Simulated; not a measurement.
CsH: the gap against volume

CsH, Fm-3m, a = 6.102 Å. The program: LDA, PAW, 420 eV, Γ-centred 8×8×8 mesh on 2 atoms, Gaussian smearing 0.02 eV; no spin polarisation. Symmetry fixes shape and atoms, so the cell is only scaled; x = ln(V/V0) with V0 = 28.404 Å³/atom. The gap is read at the mesh points alone.

| x | gap y (eV) |
| --- | --- |
| -0.0619 | 1.641 |
| -0.0305 | ? |
| 0.0000 | 1.755 |
| 0.0296 | 1.805 |
| 0.0583 | 1.851 |

**Question.** Fit a straight line to the other rows, give the volume deformation potential of the gap and its pressure coefficient, and predict the missing gap. B0 = 12.0 GPa.

**Answer.** Means x = 0.006500, y = 1.7630; Σ(Δx)² = 0.007938, ΣΔxΔy = 0.01393; the slope is their ratio. y = 1.7516 + 1.7543 x. The slope is the deformation potential a = dE_g/d ln V = 1.75 eV, and dE_g/dP = −a/B0 = -146 meV/GPa. At x = -0.0305 the fit asked for gives 1.698 eV. The run gave 1.700 eV, so the fit is 0.002 eV too low, within the rms miss on the fitted rows (0.003 eV).

Spin-orbit coupling is left out, which matters for the bands of heavy elements. Semilocal functionals give gaps under the measured ones; changes of the gap mostly carry over better.

Cost: 5 runs of about 0.13 core-minutes in all, on Arm Neoverse V1 (shared hosts).